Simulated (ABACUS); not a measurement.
# KCl (Sylvite) (Fm-3m) in ABACUS: further runs, part 2 of 2

ABACUS 3.10.1. Earlier steps stand in the parts before.

### 5 Equation of state, PBE, 29.28 Å³/atom (volume scaled by 0.94)

File run_abacus.py:

```python
"""ABACUS run from a structure file: ASE reads it, the script writes STRU, KPT and INPUT."""
import re
import subprocess
from ase.io import read
from ase.units import Bohr

atoms = read("KCl.xyz")
atoms = atoms[(-atoms.numbers).argsort(kind="stable")]  # ABACUS lists atoms element by element
pseudo = {'K': 'K.upf', 'Cl': 'Cl.upf'}
orbital = {'K': 'K_confined-atom_10au_2s1p.orb', 'Cl': 'Cl_confined-atom_7au_1s1p.orb'}
magmoms = None
kmesh = [6, 6, 6]
params = {
    'suffix': 'KCl',
    'calculation': 'scf',
    'basis_type': 'lcao',
    'pseudo_dir': './',
    'orbital_dir': './',
    'symmetry': 1,
    'dft_functional': 'pbe',
    'ecutwfc': 100,
    'pseudo_rcut': 10,
    'nspin': 1,
    'nbands': 9,
    'ks_solver': 'genelpa',
    'smearing_method': 'fd',
    'smearing_sigma': 0.00367493,
    'scf_thr': 1e-07,
    'scf_nmax': 100,
    'mixing_type': 'broyden',
    'mixing_beta': 0.7,
    'cal_force': 1,
    'cal_stress': 1,
    'out_mul': 1,
}

symbols = atoms.get_chemical_symbols()
elements = list(dict.fromkeys(symbols))
lines = ["ATOMIC_SPECIES"] + [f"{e} {atoms.get_masses()[symbols.index(e)]:.4f} {pseudo[e]}" for e in elements]
if orbital:
    lines += ["", "NUMERICAL_ORBITAL"] + [orbital[e] for e in elements]
lines += ["", "LATTICE_CONSTANT", f"{1 / Bohr:.10f}", "", "LATTICE_VECTORS"]
lines += [" ".join(f"{x:.10f}" for x in v) for v in atoms.cell]
lines += ["", "ATOMIC_POSITIONS", "Direct"]
for e in elements:
    lines += ["", e, "0.0", str(symbols.count(e))]
    for i, p in enumerate(atoms.get_scaled_positions(wrap=False)):
        if symbols[i] == e:
            mag = "" if magmoms is None else " mag " + " ".join(str(x) for x in (magmoms[i] if isinstance(magmoms[i], list) else [magmoms[i]]))
            lines.append(" ".join(f"{x:.10f}" for x in p) + " 1 1 1" + mag)
open("STRU", "w").write("\n".join(lines) + "\n")
open("KPT", "w").write("K_POINTS\n0\nGamma\n%d %d %d 0 0 0\n" % tuple(kmesh))
open("INPUT", "w").write("INPUT_PARAMETERS\n" + "".join(f"{k:<20s}{v}\n" for k, v in params.items()))

done = subprocess.run(['mpirun', '-np', '4', 'abacus'])
if done.returncode:
    raise SystemExit(done.returncode)
log = open("OUT.KCl/running_scf.log").read()
print("final energy (eV):", re.findall(r"FINAL_ETOT_IS (\S+)", log))
```

File KCl.xyz:

```xyz
2
Lattice="0.0000000000 3.0822383035 3.0822383035 3.0822383035 0.0000000000 3.0822383035 3.0822383035 3.0822383035 0.0000000000" Properties=species:S:1:pos:R:3 pbc="T T T"
K      0.0000000000      0.0000000000      0.0000000000
Cl     3.0822383035      3.0822383035      3.0822383035
```

Started as:

```sh
> OMP_NUM_THREADS=1 python run_abacus.py > log
```

These settings aren't checked as converged: the numbers below hold their error.

Results:

| Item | Value |
| --- | --- |
| Free energy | -1266.9403 eV |
| Pressure | 3.8 GPa |
| Band gap on the k mesh | 4.58 eV, direct |
| Mulliken charges | K +0.69; Cl -0.69 e |

Caveat: the atomic orbitals were generated for these runs and aren't a published set; Mulliken charges move with the basis; the orbitals of K, Rb and Cs are too short, which can make volumes 7 to 10 % small; the basis of atomic orbitals isn't converged, which shifts pressures, moduli and gaps.

### 6 Equation of state, PBE, 30.53 Å³/atom (volume scaled by 0.98)

run_abacus.py is that of step 5.

File KCl.xyz:

```xyz
2
Lattice="0.0000000000 3.1253521154 3.1253521154 3.1253521154 0.0000000000 3.1253521154 3.1253521154 3.1253521154 0.0000000000" Properties=species:S:1:pos:R:3 pbc="T T T"
K      0.0000000000      0.0000000000      0.0000000000
Cl     3.1253521154      3.1253521154      3.1253521154
```

Potentials or basis: PseudoDojo NC SR 0.4.1 PBE standard, SZ LCAO (the cutoffs set its grid).

Started as:

```sh
> OMP_NUM_THREADS=1 python run_abacus.py > log
```

The run converged, but some of its settings lie outside the range that counts as converged, so its numbers aren't taken as properties of the crystal.

What came out:

| Item | Value |
| --- | --- |
| Free energy | -1266.9876 eV |
| Pressure | 2.4 GPa |
| Band gap on the k mesh | 4.40 eV, direct |
| Mulliken charges | K +0.69; Cl -0.69 e |

Caveat: the atomic orbitals were generated for these runs and aren't a published set; Mulliken charges move with the basis; the orbitals of K, Rb and Cs are too short, which can make volumes 7 to 10 % small; the basis of atomic orbitals isn't converged, which shifts pressures, moduli and gaps.

### 7 Equation of state, PBE, 31.77 Å³/atom (volume scaled by 1.02)

run_abacus.py is that of step 6.

File KCl.xyz:

```xyz
2
Lattice="0.0000000000 3.1673081569 3.1673081569 3.1673081569 0.0000000000 3.1673081569 3.1673081569 3.1673081569 0.0000000000" Properties=species:S:1:pos:R:3 pbc="T T T"
K      0.0000000000      0.0000000000      0.0000000000
Cl     3.1673081569      3.1673081569      3.1673081569
```

Started as:

```sh
> OMP_NUM_THREADS=1 python run_abacus.py > log
```

The run converged, but some of its settings lie outside the range that counts as converged, so its numbers aren't taken as properties of the crystal.

Results:

- Free energy: -1267.0156 eV
- Pressure: 1.3 GPa
- Band gap on the k mesh: 4.22 eV, direct
- Mulliken charges: K +0.69; Cl -0.69 e

Caveat: the atomic orbitals were generated for these runs and aren't a published set; Mulliken charges move with the basis; the orbitals of K, Rb and Cs are too short, which can make volumes 7 to 10 % small; the basis of atomic orbitals isn't converged, which shifts pressures, moduli and gaps.

### 8 Equation of state, PBE, 33.02 Å³/atom (volume scaled by 1.06)

run_abacus.py is that of step 7.

File KCl.xyz:

```xyz
2
Lattice="0.0000000000 3.2081811574 3.2081811574 3.2081811574 0.0000000000 3.2081811574 3.2081811574 3.2081811574 0.0000000000" Properties=species:S:1:pos:R:3 pbc="T T T"
K      0.0000000000      0.0000000000      0.0000000000
Cl     3.2081811574      3.2081811574      3.2081811574
```

Started as:

```sh
> OMP_NUM_THREADS=1 python run_abacus.py > log
```

The run converged, but some of its settings lie outside the range that counts as converged, so its numbers aren't taken as properties of the crystal.

Results:

| Item | Value |
| --- | --- |
| Free energy | -1267.0279 eV |
| Pressure | 0.4 GPa |
| Band gap on the k mesh | 4.06 eV, direct |
| Mulliken charges | K +0.69; Cl -0.69 e |

Caveat: the atomic orbitals were generated for these runs and aren't a published set; Mulliken charges move with the basis; the orbitals of K, Rb and Cs are too short, which can make volumes 7 to 10 % small; the basis of atomic orbitals isn't converged, which shifts pressures, moduli and gaps.

### 9 Equation of state, PBE

Potentials or basis: PseudoDojo NC SR 0.4.1 PBE standard, SZ LCAO (the cutoffs set its grid).

No new run: the results of the series are fitted here.

The run converged, but some of its settings lie outside the range that counts as converged, so its numbers aren't taken as properties of the crystal.

What came out:

```
Equilibrium volume : 33.59 Å³/atom (rough: see the caveat)
Bulk modulus       : 19.8 GPa (rough)
```

Caveat: the atomic orbitals were generated for these runs and aren't a published set; the minimum lies near or beyond the end of the volumes run; the orbitals of K, Rb and Cs are too short, which can make volumes 7 to 10 % small; the basis of atomic orbitals isn't converged, which shifts pressures, moduli and gaps.

### 10 Band structure, MS2

File INPUT:

```
INPUT_PARAMETERS
suffix              KCl
calculation         nscf
basis_type          pw
pseudo_dir          ./
symmetry            -1
dft_functional      MGGA_X_MS2+GGA_C_REGTPSS
ecutwfc             86.0
pseudo_rcut         10
nspin               1
nbands              18
ks_solver           dav
smearing_method     fd
smearing_sigma      0.00367493
scf_thr             1e-08
scf_nmax            100
mixing_type         broyden
mixing_beta         0.7
mixing_tau          1
init_chg            file
pw_diag_thr         1e-07
out_band            1
kpar                4
```

File STRU:

```
ATOMIC_SPECIES
K 39.0983 K_ONCV_PBE-1.2.upf
Cl 35.4500 Cl_ONCV_PBE-1.2.upf

LATTICE_CONSTANT
1.8897261246

LATTICE_VECTORS
0.0000000000 3.1464700000 3.1464700000
3.1464700000 0.0000000000 3.1464700000
3.1464700000 3.1464700000 0.0000000000

ATOMIC_POSITIONS
Direct

K
0.0
1
0.0000000000 0.0000000000 0.0000000000 1 1 1

Cl
0.0
1
0.5000000000 0.5000000000 0.5000000000 1 1 1
```

File KPT:

```
K_POINTS
12
Line
0.00000000 0.00000000 0.00000000 10 // G
0.50000000 0.00000000 0.50000000 10 // X
0.50000000 0.25000000 0.75000000 10 // W
0.37500000 0.37500000 0.75000000 10 // K
0.00000000 0.00000000 0.00000000 10 // G
0.50000000 0.50000000 0.50000000 10 // L
0.62500000 0.25000000 0.62500000 10 // U
0.50000000 0.25000000 0.75000000 10 // W
0.50000000 0.50000000 0.50000000 10 // L
0.37500000 0.37500000 0.75000000 1 // K
0.62500000 0.25000000 0.62500000 10 // U
0.50000000 0.00000000 0.50000000 1 // X
```

Potentials or basis: SG15 ONCV 1.2 PBE, plane waves.

Started as:

```sh
> OMP_NUM_THREADS=1 mpirun -np 4 abacus > log
```

running log:

```text
ABACUS v3.10.1

               Atomic-orbital Based Ab-initio Computation at UStc

 ------------------------------------------------------------------------------------

 READING GENERAL INFORMATION
                           global_out_dir = OUT.KCl/
                           global_in_card = INPUT
                               pseudo_dir = ./
                              orbital_dir =
                                    DSIZE = 4
                                    GSIZE = 1

 READING UNITCELL INFORMATION
                                    ntype = 2
                  lattice constant (Bohr) = 1.88973
              lattice constant (Angstrom) = 1

 READING ATOM TYPE 1
                               atom label = K
                      L=0, number of zeta = 1
                      L=1, number of zeta = 1
                      L=2, number of zeta = 1
             number of atom for this type = 1

 READING ATOM TYPE 2
                               atom label = Cl
                      L=0, number of zeta = 1
                      L=1, number of zeta = 1
                      L=2, number of zeta = 1
             number of atom for this type = 1

                        TOTAL ATOM NUMBER = 2
DIRECT COORDINATES
    atom                   x                   y                   z     mag                  vx                  vy                  vz
taud_K1            0.0000000000        0.0000000000        0.0000000000  0.0000        0.0000000000        0.0000000000        0.0000000000
taud_Cl1            0.5000000000        0.5000000000        0.5000000000  0.0000        0.0000000000        0.0000000000        0.0000000000

                          Volume (Bohr^3) = 420.434
                             Volume (A^3) = 62.3018

 Lattice vectors: (Cartesian coordinate: in unit of a_0)
                   +0            +3.14647            +3.14647
             +3.14647                  +0            +3.14647
             +3.14647            +3.14647                  +0
 Reciprocal vectors: (Cartesian coordinate: in unit of 2 pi/a_0)
            -0.158908           +0.158908           +0.158908
            +0.158908           -0.158908           +0.158908
            +0.158908           +0.158908           -0.158908
 The esolver type has been set to : ksdft_pw

                PAO radial cut off (Bohr) = 10

 Read in pseudopotential file is K_ONCV_PBE-1.2.upf
                     pseudopotential type = NC
          exchange-correlation functional = PBE
                 nonlocal core correction = 0
                        valence electrons = 9
                                     lmax = 2
                           number of zeta = 0
                     number of projectors = 6
                           L of projector = 0
                           L of projector = 0
                           L of projector = 1
                           L of projector = 1
                           L of projector = 2
                           L of projector = 2
 XC functional updated to : MGGA_X_MS2+GGA_C_REGTPSS
          exchange-correlation functional = MGGA_X_MS2+GGA_C_REGTPSS
                PAO radial cut off (Bohr) = 10

 Read in pseudopotential file is Cl_ONCV_PBE-1.2.upf
                     pseudopotential type = NC
          exchange-correlation functional = PBE
                 nonlocal core correction = 0
                        valence electrons = 7
                                     lmax = 1
                           number of zeta = 0
                     number of projectors = 4
                           L of projector = 0
                           L of projector = 0
                           L of projector = 1
                           L of projector = 1
 XC functional updated to : MGGA_X_MS2+GGA_C_REGTPSS
          exchange-correlation functional = MGGA_X_MS2+GGA_C_REGTPSS
     initial pseudo atomic orbital number = 0

 SETUP THE ELECTRONS NUMBER
             electron number of element K = 9
       total electron number of element K = 9
            electron number of element Cl = 7
      total electron number of element Cl = 7
            AUTOSET number of electrons:  = 16
                           occupied bands = 8
                                   NBANDS = 18
                                   NLOCAL = 18

%%%%%%%%%%%%%%%%%%%%%%%%%%%%%%%%%%%%%%%%%%%%%%%%%%%%%%%%%%%%%%%%%%%%%%%%%%%%%%%%%%%%%%%%%%%%%%%%%%%%%%%%%%
 Warning: the number of valence electrons in pseudopotential > 1 for K: [Ar] 4s1
 Pseudopotentials with additional electrons can yield (more) accurate outcomes, but may be less efficient.
 If you're confident that your chosen pseudopotential is appropriate, you can safely ignore this warning.
%%%%%%%%%%%%%%%%%%%%%%%%%%%%%%%%%%%%%%%%%%%%%%%%%%%%%%%%%%%%%%%%%%%%%%%%%%%%%%%%%%%%%%%%%%%%%%%%%%%%%%%%%%

 SETUP THE PLANE WAVE BASIS
 energy cutoff for charge/potential (unit:Ry) = 344
            fft grid for charge/potential = [ 50, 50, 50 ]
                        fft grid division = [ 1, 1, 1 ]
        big fft grid for charge/potential = [ 50, 50, 50 ]
                                     nbxx = 125000
                                     nrxx = 125000

 SETUP PLANE WAVES FOR CHARGE/POTENTIAL
                    number of plane waves = 45239
                         number of sticks = 1663

 PARALLEL PW FOR CHARGE/POTENTIAL
     PROC   COLUMNS(POT)             PW
        1           1663          45239
 --------------- sum -------------------
        1           1663          45239
                            number of |g| = 414
                                  max |g| = 31.1103
                                  min |g| = 0

----------- Double Check Mixing Parameters Begin ------------
mixing_type: broyden
mixing_beta: 0.7
mixing_gg0: 1
mixing_gg0_min: 0.1
mixing_ndim: 8
----------- Double Check Mixing Parameters End ------------

 SETUP K-POINTS
                                    nspin = 1
                                   nkstot = 102
K-POINTS DIRECT COORDINATES
 KPOINTS    DIRECT_X    DIRECT_Y    DIRECT_Z  WEIGHT
       1  0.00000000  0.00000000  0.00000000  1.0000
       2  0.05000000  0.00000000  0.05000000  1.0000
       3  0.10000000  0.00000000  0.10000000  1.0000
       4  0.15000000  0.00000000  0.15000000  1.0000
       5  0.20000000  0.00000000  0.20000000  1.0000
       6  0.25000000  0.00000000  0.25000000  1.0000
[... 22 lines left out ...]
      29  0.40000000  0.35000000  0.75000000  1.0000
      30  0.38750000  0.36250000  0.75000000  1.0000
[... 72 further k points ...]

           k-point number in this process = 26
       minimum distributed K point number = 25

[... K-POINTS CARTESIAN COORDINATES: 26 rows ...]

[... K-POINTS DIRECT COORDINATES: 26 rows ...]

 SETUP PLANE WAVES FOR WAVE FUNCTIONS
     energy cutoff for wavefunc (unit:Ry) = 86
              fft grid for wave functions = [ 50, 50, 50 ]
                    number of plane waves = 6855
                         number of sticks = 475

 PARALLEL PW FOR WAVE FUNCTIONS
     PROC   COLUMNS(POT)             PW
        1            475           6855
 --------------- sum -------------------
        1            475           6855

 SETUP NONLOCAL PSEUDOPOTENTIALS IN PLANE WAVE BASIS
 K non-local projectors:
 projector 1 L=0
 projector 2 L=0
 projector 3 L=1
 projector 4 L=1
 projector 5 L=2
 projector 6 L=2
 Cl non-local projectors:
 projector 1 L=0
 projector 2 L=0
 projector 3 L=1
 projector 4 L=1
      TOTAL NUMBER OF NONLOCAL PROJECTORS = 26

 Init Non-Local PseudoPotential table :
 Init Non-Local-Pseudopotential done.

                                     npwx = 5769

 -------------------------------------------
 NONSELF-CONSISTENT
 -------------------------------------------
                                 init_chg = file
 try to read charge from file
 Read in the charge density: OUT.KCl//KCl-CHARGE-DENSITY.restart
 try to read kinetic energy density from file
 Read in the kinetic energy density: OUT.KCl//KCl-TAU-DENSITY.restart

 PW ALGORITHM --------------- ION=   1  ELEC=   1--------------------------------

 k(1/102) Iter steps (avg)=33 threshold=1e-07
 k(2/102) Iter steps (avg)=22 threshold=1e-07
 k(3/102) Iter steps (avg)=19 threshold=1e-07
 k(4/102) Iter steps (avg)=19 threshold=1e-07
 k(5/102) Iter steps (avg)=17 threshold=1e-07
 k(6/102) Iter steps (avg)=16 threshold=1e-07
 k(7/102) Iter steps (avg)=17 threshold=1e-07
 k(8/102) Iter steps (avg)=19 threshold=1e-07
 k(9/102) Iter steps (avg)=38 threshold=1e-07
 k(10/102) Iter steps (avg)=26 threshold=1e-07
[... 6 lines left out ...]
 k(17/102) Iter steps (avg)=34 threshold=1e-07
 k(18/102) Iter steps (avg)=36 threshold=1e-07
 k(19/102) Iter steps (avg)=27 threshold=1e-07
 k(20/102) Iter steps (avg)=24 threshold=1e-07
 k(21/102) Iter steps (avg)=25 threshold=1e-07
 k(22/102) Iter steps (avg)=26 threshold=1e-07
 k(23/102) Iter steps (avg)=26 threshold=1e-07
 k(24/102) Iter steps (avg)=27 threshold=1e-07
 k(25/102) Iter steps (avg)=27 threshold=1e-07
 k(26/102) Iter steps (avg)=25 threshold=1e-07
[... levels at 26 k points of this process ...]

 Density error is 0.00000000000
                          Error Threshold = 1.00000000000e-07
----------------------------------------------------------
     Energy           Rydberg                 eV
----------------------------------------------------------
 E_KohnSham     -86.1638876826       -1172.3198343148
 E_KS(sigma->0) -86.1638876826       -1172.3198343148
 E_Harris       -86.1638876826       -1172.3198343148
 E_band         -8.4955625836        -115.5880588526
 E_one_elec     -30.3984093237       -413.5915769386
 E_Hartree      19.0976218419        259.8364752990
 E_xc           -13.1962201556       -179.5437861789
 E_Ewald        -61.6668800451       -839.0209464963
 E_entropy(-TS) 0.0000000000         0.0000000000
 E_descf        0.0000000000         0.0000000000
 E_exx          0.0000000000         0.0000000000
 E_Fermi        0.4644917097         6.3197339256
----------------------------------------------------------

 charge density convergence is achieved
 final etot is -1172.3198343 eV
 EFERMI = 6.3197339256 eV

 STATE ENERGY(eV) AND OCCUPATIONS    NSPIN == 1
 1/26 kpoint (Cartesian) = 0.0000 0.0000 0.0000 (5769 pws)
       1       -26.8401      0.0196078
       2       -11.4200      0.0196078
       3       -8.30443      0.0196078
       4       -8.30443      0.0196078
       5       -8.30443      0.0196078
       6        2.27393      0.0196078
[... 98 lines left out ...]
       5       -8.27094      0.0196078
       6        1.58017      0.0196078
[... 10 lines left out ...]
      17        18.0839        0.00000
      18        18.4789        0.00000

[... levels at 20 further k points ...]

 --------------------------------------------
 !FINAL_ETOT_IS -1172.319834314776 eV
 --------------------------------------------

 Output bands in file: OUT.KCl/BANDS_1.dat
```

Hardware: 4 MPI ranks of Intel Xeon 6975P-C (Granite Rapids), shared host.

The run converged, but a check on its numbers failed (symmetry, net force, bounds or a known fault of this set-up), so they aren't taken as properties of the crystal.

Caveat: the density is read from an earlier self-consistent run, whose mesh may be coarse; the potentials were made for another functional, which shifts forces and pressure.

### 11 How close it comes

Step 2. A measured gap of KCl is 8.68 eV (a printed reference work, monograph); the calculated 5.19 eV misses it by -3.49 eV. The value is that of PBE, without temperature or zero-point motion. Semilocal functionals fall short of measured gaps as a rule.

Step 3. Against the measured gap of KCl, 8.68 eV (a printed reference work, monograph), the calculated 5.21 eV is off by -3.47 eV. The value is that of BLYP in an atomic basis (SPMS ONCV 1.0 PBE, DZP LCAO (the cutoffs set its grid)), whose error adds to the functional's,, without temperature or zero-point motion. Semilocal functionals fall short of measured gaps as a rule.
